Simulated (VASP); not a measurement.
# GaAs (P6_3mc) in VASP: a series of runs

One crystal, GaAs, is run at these levels: PBEsol, HSE06, PBE0; tasks: band structure.

Everything below comes from runs of VASP 6.6.1. Logs are shortened: lines on timing, memory, paths and dates and some standing lists are left out, and cuts for length are marked.

## (1) The crystal as given

The structure is hexagonal, space group P6_3mc (No. 186). The conventional cell has a = 3.990 Å, b = 3.990 Å, c = 6.578 Å, α = 90.00°, β = 90.00°, γ = 120.00°. Around Ga (site symmetry 3m) lie 4 As at 2.45 to 2.46 Å. As (site symmetry 3m) is surrounded by 4 Ga at 2.45 to 2.46 Å.

Measurements of this composition are mostly on another form, of space group No. 216.

## (2) Band structure, PBEsol

File INCAR:

```
SYSTEM = GaAs
  ALGO = Normal
  EDIFF = 1E-6
  ENCUT = 520
  GGA = PS
  ISIF = 2
  ISMEAR = 0
  KPAR = 4
  LASPH = .True.
  LCHARG = .False.
  LREAL = .False.
  LWAVE = .False.
  NBANDS = 26
  NELM = 80
  PREC = Accurate
  SIGMA = 0.03
```

File KPOINTS:

```
k-points
0
Gamma
  6 6 3
  0 0 0
```

File POSCAR:

```
GaAs                                    
1.0
    3.9903178739      0.0000000000      0.0000000000
   -1.9951589370      3.4557166546      0.0000000000
    0.0000000000      0.0000000000      6.5784331285
  Ga              As            
     2     2
Direct
     0.3333333300000021    0.6666666699999979    0.0000184697504579
     0.6666666699999979    0.3333333300000021    0.5000184697504579
     0.3333333300000021    0.6666666699999979    0.3739815302495444
     0.6666666699999979    0.3333333300000021    0.8739815302495444
```

File KPOINTS_OPT:

```
explicit points
6
Reciprocal
 0.0000000000  0.0000000000  0.0000000000 1
 0.0000000000  0.0000000000  0.5000000000 1
 0.3333333333  0.3333333333  0.5000000000 1
 0.3333333333  0.3333333333  0.0000000000 1
 0.5000000000  0.0000000000  0.5000000000 1
 0.5000000000  0.0000000000  0.0000000000 1
```

Potentials or basis: VASP PAW PBE potentials, release 64 (Ga_d, As).

Run with:

```bash
$ cat potpaw_PBE.64/Ga_d/POTCAR potpaw_PBE.64/As/POTCAR > POTCAR
$ mpirun -np 4 vasp_std > vasp.out
```

OUTCAR:

```text
SYSTEM = GaAs
   EDIFF = 1E-6
   ENCUT = 520
   GGA = PS
   ISIF = 2
   ISMEAR = 0
   LASPH = .True.
   LREAL = .False.
   NELM = 80
   PREC = Accurate

 ion  position               nearest neighbor table
   1  0.333  0.667  0.000-   4 2.45   4 2.45   4 2.45   3 2.46
   2  0.667  0.333  0.500-   3 2.45   3 2.45   3 2.45   4 2.46
   3  0.333  0.667  0.374-   2 2.45   2 2.45   2 2.45   1 2.46
   4  0.667  0.333  0.874-   1 2.45   1 2.45   1 2.45   2 2.46

  LATTYP: Found a hexagonal cell.
 ALAT       =     3.9903178739
 C/A-ratio  =     1.6485987674

  Lattice vectors:

 A1 = (   3.9903178739,   0.0000000000,   0.0000000000)
 A2 = (  -1.9951589370,   3.4557166546,   0.0000000000)
 A3 = (   0.0000000000,   0.0000000000,   6.5784331285)

Analysis of symmetry for initial positions (statically):
=====================================================================
 Subroutine PRICEL returns:
 Original cell was already a primitive cell.

 Routine SETGRP: Setting up the symmetry group for a
 hexagonal supercell.

 Subroutine GETGRP returns: Found 12 space group operations
 (whereof  6 operations were pure point group operations)
 out of a pool of 24 trial point group operations.

The static configuration has the point symmetry C_3v.
 The point group associated with its full space group is C_6v.

Analysis of symmetry for dynamics (positions and initial velocities):
=====================================================================
 Subroutine PRICEL returns:
 Original cell was already a primitive cell.

 Routine SETGRP: Setting up the symmetry group for a
 hexagonal supercell.

 Subroutine GETGRP returns: Found 12 space group operations
 (whereof  6 operations were pure point group operations)
 out of a pool of 24 trial point group operations.

The dynamic configuration has the point symmetry C_3v.
 The point group associated with its full space group is C_6v.

 Subroutine INISYM returns: Found 12 space group operations
 (whereof  6 operations are pure point group operations),
 and found     1 'primitive' translations

----------------------------------------------------------------------------------------
[... 80 lines left out ...]
   ISPIN  =      1    spin polarized calculation?
   LNONCOLLINEAR =      F non collinear calculations
   LSORBIT =      F    spin-orbit coupling
   LASPH  =      T    aspherical Exc in radial PAW
   ENCUT  =  520.0 eV  38.22 Ry    6.18 a.u.   7.42  7.42 12.23*2*pi/ulx,y,z
   NELM   =     80;   NELMIN=  2; NELMDL= -5     # of ELM steps
   EDIFF  = 0.1E-05   stopping-criterion for ELM
   LREAL  =      F    real-space projection
   EDIFFG = 0.1E-04   stopping-criterion for IOM
   NSW    =      0    number of steps for IOM
   IBRION =     -1    ionic relax: 0-MD 1-quasi-New 2-CG
   NFREE  =      0    steps in history (QN), initial steepest desc. (CG)
   ISIF   =      2    stress and relaxation
   ISYM   =      2    0-nonsym 1-usesym 2-fastsym
   POTIM  = 0.5000    time-step for ionic-motion
   TEBEG  =    0.0;   TEEND  =   0.0 temperature during run
   PSTRESS=    0.0 pullay stress
   NELECT =      36.0000    total number of electrons
   NUPDOWN=      -1.0000    fix difference up-down
   EMIN   =  10.00;   EMAX   =-10.00  energy-range for DOS
   EFERMI =   0.00;   METHOD = LEGACY
   ISMEAR =     0;   SIGMA  =   0.03  broadening in eV -4-tet -1-fermi 0-gaus
   EFERMI_NEDOS =   21; number of points for ismear=-14 and -15
   IALGO  =     38    algorithm
   IMIX   =      4    mixing-type and parameters
     AMIX     =   0.40;   BMIX     =  1.00
     AMIX_MAG =   1.60;   BMIX_MAG =  1.00
  volume/ion in A,a.u.               =      22.68       153.04
  Fermi-wavevector in a.u.,A,eV,Ry     =   1.203057  2.273449 19.692349  1.447347
  Thomas-Fermi vector in A             =   2.338821
   LORBIT       =      0    0 simple, 1 ext, 2 COOP (PROOUT), +10 PAW based schemes
   GGA     = PS    functional components
   LHFCALC =     F    Hartree Fock is set to
   AEXX    =    0.0000 exact exchange contribution
   IVDW    =     0    specifies the selected vdW correction
   LEPSILON=     F    determine dielectric tensor
   LRPA    =     F    only Hartree local field effects (RPA)
 non-spin polarized calculation
 Gauss-broadening in eV      SIGMA  =   0.03
  energy-cutoff  :      520.00
  volume of cell :       90.71
 maximum number of plane-waves:      2459
 NGX is ok and might be reduce to    30
   NGX = 15   NGY = 15   NGZ = 25

 number of electron      35.9999966 magnetization

 Free energy of the ion-electron system (eV)
  ---------------------------------------------------
  ext. energy  EPLUGINS =         0.00000000
  ---------------------------------------------------
  free energy    TOTEN  =       -18.10465459 eV

  energy without entropy =      -18.10465459  energy(sigma->0) =      -18.10465459

 E-fermi :   4.0358     XC(G=0):  -9.7460

 val. band max:        3.8747080025   @ k =   0.0000   0.0000   0.0000
 cond. band min:       4.3034116652   @ k =   0.0000   0.0000   0.0000
 fundamental gap:      0.4287036626
 Fermi energy:         4.0357529885

 k-point     1 :       0.0000    0.0000    0.0000
  band No.  band energies     occupation
      1     -11.0868      2.00000
      2     -11.0074      2.00000
      3     -11.0035      2.00000
      4     -11.0035      2.00000
      5     -10.9909      2.00000
      6     -10.9909      2.00000
[... 395 lines left out ...]
     25      11.4661      0.00000
     26      11.4677      0.00000

------------------------ aborting loop because EDIFF is reached ----------------------------------------

  FORCE on cell =-STRESS in cart. coord.  units (eV):
  Direction    XX          YY          ZZ          XY          YZ          ZX
  --------------------------------------------------------------------------------------
  -------------------------------------------------------------------------------------
  Total        0.0267003      0.0267003     -0.0270299     -0.0000000      0.0000000      0.0000000
  in kB        0.4715836      0.4715836     -0.4774056     -0.0000000      0.0000000      0.0000000
  external PRESSURE =       0.1552539 kB  Pullay stress =       0.0000000 kB

 VOLUME and BASIS-vectors are now :
 -----------------------------------------------------------------------------
  energy-cutoff  :      520.00
  volume of cell :       90.71
      direct lattice vectors                 reciprocal lattice vectors
     3.990317874  0.000000000  0.000000000     0.250606601  0.144687788  0.000000000
    -1.995158937  3.455716655  0.000000000     0.000000000  0.289375577  0.000000000
     0.000000000  0.000000000  6.578433129     0.000000000  0.000000000  0.152011882

 POSITION                                       TOTAL-FORCE (eV/Angst)
 -----------------------------------------------------------------------------------
     -0.00000      2.30381      0.00012        -0.000000     -0.000000      0.004116
      1.99516      1.15191      3.28934         0.000000      0.000000      0.004116
     -0.00000      2.30381      2.46021        -0.000000      0.000000     -0.004116
      1.99516      1.15191      5.74943         0.000000      0.000000     -0.004116
 -----------------------------------------------------------------------------------
    total drift:                               -0.000008      0.000005      0.000016

  FREE ENERGIE OF THE ION-ELECTRON SYSTEM (eV)
  ---------------------------------------------------
  free  energy   TOTEN  =       -18.1046545925 eV

  energy  without entropy=      -18.1046545925  energy(sigma->0) =      -18.10465459
```

OSZICAR:

```text
N       E                     dE             d eps       ncg     rms          rms(c)
DAV:   1     0.243649010870E+03    0.24365E+03   -0.17289E+04   728   0.198E+03
DAV:   2     0.112437930850E+02   -0.23241E+03   -0.22360E+03   784   0.430E+02
DAV:   3    -0.175774586343E+02   -0.28821E+02   -0.28457E+02   908   0.123E+02
DAV:   4    -0.184973735085E+02   -0.91991E+00   -0.91698E+00   838   0.229E+01
DAV:   5    -0.185159190139E+02   -0.18546E-01   -0.18531E-01   932   0.311E+00    0.415E+00
DAV:   6    -0.181706687702E+02    0.34525E+00   -0.52837E-01  1066   0.114E+01    0.235E+00
DAV:   7    -0.181067766138E+02    0.63892E-01   -0.23241E-01   984   0.301E+00    0.723E-01
DAV:   8    -0.181043560495E+02    0.24206E-02   -0.39211E-02   896   0.242E+00    0.181E-01
DAV:   9    -0.181045498854E+02   -0.19384E-03   -0.45655E-03   920   0.108E+00    0.669E-02
DAV:  10    -0.181045787695E+02   -0.28884E-04   -0.56588E-04   862   0.218E-01    0.296E-02
DAV:  11    -0.181046547433E+02   -0.75974E-04   -0.15339E-04   916   0.833E-02    0.110E-02
DAV:  12    -0.181046538051E+02    0.93824E-06   -0.12756E-05   822   0.307E-02    0.769E-03
DAV:  13    -0.181046545925E+02   -0.78738E-06   -0.61298E-06   748   0.920E-03
   1 F= -.18104655E+02 E0= -.18104655E+02  d E =-.957111E-16
       N       E                     dE             ncg
DAV:   1     0.835637653404E+03   -0.49311E+04      320
DAV:   2    -0.557724606546E+03   -0.13934E+04      336
DAV:   3    -0.727626981344E+03   -0.16990E+03      366
DAV:   4    -0.733594403111E+03   -0.59674E+01      384
DAV:   5    -0.733698300247E+03   -0.10390E+00      368
DAV:   6    -0.733703793270E+03   -0.54930E-02      462
DAV:   7    -0.733703841161E+03   -0.47891E-04      364
DAV:   8    -0.733703841897E+03   -0.73546E-06      320
```

stdout:

```text
POSCAR found type information on POSCAR GaAs
 POSCAR found :  2 types and       4 ions
 scaLAPACK will be used
 -----------------------------------------------------------------------------
|                                                                             |
|                                                                             |
|     You enforced a specific xc type in the INCAR file but a different       |
|     I HOPE YOU KNOW WHAT YOU ARE DOING!                                     |
|                                                                             |
 -----------------------------------------------------------------------------

 LDA part: xc-table for (Slater+PW92), standard interpolation
 POSCAR, INCAR and KPOINTS ok, starting setup
 FFT: planning ... GRIDC
 FFT: planning ... GRID_SOFT
 FFT: planning ... GRID
 WAVECAR not read
 entering main loop
 Start KPOINTS_OPT (optional k-point list driver)
k-point batch [1-6\6]
```

Wall time 16 s (4 MPI ranks of Intel Xeon Platinum 8259CL at 2.50GHz (Skylake/Cascade Lake), shared host); peak memory 0.23 GiB.

Results:

```
Free energy             : -18.1047 eV
Pressure                : 0.0 GPa
Largest force           : 0.004 eV/Å
Band gap on the k mesh  : 0.43 eV, direct
Band gap along the path : 0.43 eV, direct
```

Forces in eV/Å, atoms in the order of the input:
```
Ga   0.000  0.000  0.004
Ga   0.000  0.000  0.004
As   0.000  0.000 -0.004
As   0.000  0.000 -0.004
```

Stress tensor (GPa, compression positive):
```
 0.05  0.00  0.00
 0.00  0.05  0.00
 0.00  0.00 -0.05
```

Caveat: the PAW data sets were made with another functional, which shifts forces and pressure a little.

## (3) Band structure, HSE06

POSCAR is that of step 2.

File INCAR.step1:

```
SYSTEM = GaAs
  ALGO = Normal
  EDIFF = 1E-5
  ENCUT = 520
  GGA = PE
  ISIF = 2
  ISMEAR = 0
  KPAR = 4
  LASPH = .True.
  LCHARG = .False.
  LREAL = .False.
  LWAVE = .True.
  NBANDS = 26
  NELM = 80
  PREC = Accurate
  SIGMA = 0.03
```

File INCAR.step2:

```
SYSTEM = GaAs
  ALGO = Normal
  EDIFF = 1E-6
  ENCUT = 520
  GGA = PE
  HFSCREEN = 0.2
  ISIF = 2
  ISMEAR = 0
  ISTART = 1
  KPAR = 4
  LASPH = .True.
  LCHARG = .False.
  LHFCALC = .True.
  LREAL = .False.
  LWAVE = .False.
  NBANDS = 26
  NELM = 80
  PREC = Accurate
  PRECFOCK = Fast
  SIGMA = 0.03
```

KPOINTS is that of step 2.

KPOINTS_OPT is that of step 2.

Potentials or basis: VASP PAW PBE potentials, release 64 (Ga_d, As).

Run with:

```bash
$ cat potpaw_PBE.64/Ga_d/POTCAR potpaw_PBE.64/As/POTCAR > POTCAR
$ cp INCAR.step1 INCAR
$ mpirun -np 4 vasp_std > vasp.out
$ cp INCAR.step2 INCAR
$ mpirun -np 4 vasp_std > vasp.out
```

It took 34 min on 4 MPI ranks of Intel Xeon Platinum 8259CL at 2.50GHz (Skylake/Cascade Lake), shared host; peak memory 0.38 GiB.

Results (log left out):

```
Free energy             : -19.7202 eV
Pressure                : 0.7 GPa
Band gap on the k mesh  : 1.39 eV, direct
Band gap along the path : 1.39 eV, direct
```

Stress tensor (GPa, compression positive):
```
0.73 0.00 0.00
0.00 0.73 0.00
0.00 0.00 0.58
```

Levels at points of the mesh, in eV from the valence-band top:
```
           k point  band 15  band 16  band 17  band 18  band 19  band 20  band 21  band 22
(0.00, 0.00, 0.00)    -1.36    -0.19     0.00     0.00     1.39     1.46     4.28     4.28
(0.50, 0.00, 0.00)    -4.48    -2.97    -2.59    -1.33     1.97     3.13     4.50     5.38
```

Caveat: the PAW data sets were made with another functional, which shifts forces and pressure a little.

## (4) Band structure, PBE0

POSCAR is that of step 3.

INCAR.step1 is that of step 3.

Edit INCAR.step2 of step 3 so:

```diff
@@ -1,2 +1,3 @@
 SYSTEM = GaAs
+  AEXX = 0.25
   ALGO = Normal
@@ -5,3 +6,3 @@
   GGA = PE
-  HFSCREEN = 0.2
+  HFRCUT = -1
   ISIF = 2
```

KPOINTS is that of step 3.

KPOINTS_OPT is that of step 3.

Run with:

```bash
$ cat potpaw_PBE.64/Ga_d/POTCAR potpaw_PBE.64/As/POTCAR > POTCAR
$ cp INCAR.step1 INCAR
$ mpirun -np 4 vasp_std > vasp.out
$ cp INCAR.step2 INCAR
$ mpirun -np 4 vasp_std > vasp.out
```

Wall time 35 min (4 MPI ranks of Intel Xeon Platinum 8259CL at 2.50GHz (Skylake/Cascade Lake), shared host); peak memory 0.29 GiB.

The run converged. Its results:

| Item | Value |
| --- | --- |
| Free energy | -21.4005 eV |
| Pressure | 0.5 GPa |
| Band gap on the k mesh | 1.98 eV, direct |
| Band gap along the path | 1.98 eV, direct |

Stress tensor (GPa, compression positive):
```
0.52 0.00 0.00
0.00 0.52 0.00
0.00 0.00 0.31
```

Levels at points of the mesh, in eV from the valence-band top:
| k point | band 16 | band 17 | band 18 | band 19 | band 20 | band 21 |
| --- | --- | --- | --- | --- | --- | --- |
| (0.00, 0.00, 0.00) | -0.21 | 0.00 | 0.00 | 1.98 | 2.07 | 4.93 |
| (0.50, 0.00, 0.00) | -3.02 | -2.64 | -1.37 | 2.60 | 3.77 | 5.15 |

Caveat: the PAW data sets were made with another functional, which shifts forces and pressure a little.

## (5) Overview

| level | screening parameter | exchange at q = 0 | gap on the mesh (eV) | pressure (GPa) |
| --- | --- | --- | --- | --- |
| PBEsol | - | - | 0.43 | 0.0 |
| HSE06 | 0.2 1/A | - | 1.39 | 0.7 |
| PBE0 | - | truncated | 1.98 | 0.5 |

Alike in all rows: task band structure; potentials or basis VASP PAW PBE potentials, release 64 (Ga_d, As); no spin polarisation; cell as given; k mesh 6 × 6 × 3; cutoff (eV) 520; smearing gaussian 0.03 eV.

On the cell as given the gap runs from 0.43 eV (PBEsol) to 1.98 eV (PBE0). The pressure there spans 0.0 GPa (PBEsol) to 0.7 GPa (HSE06); a positive pressure means that this level wants a larger cell, a negative one a smaller.

Caveats: the PAW data sets were made with another functional, which shifts forces and pressure a little.

Total energies depend on the potentials used, so only differences within one code and one set of settings carry meaning.
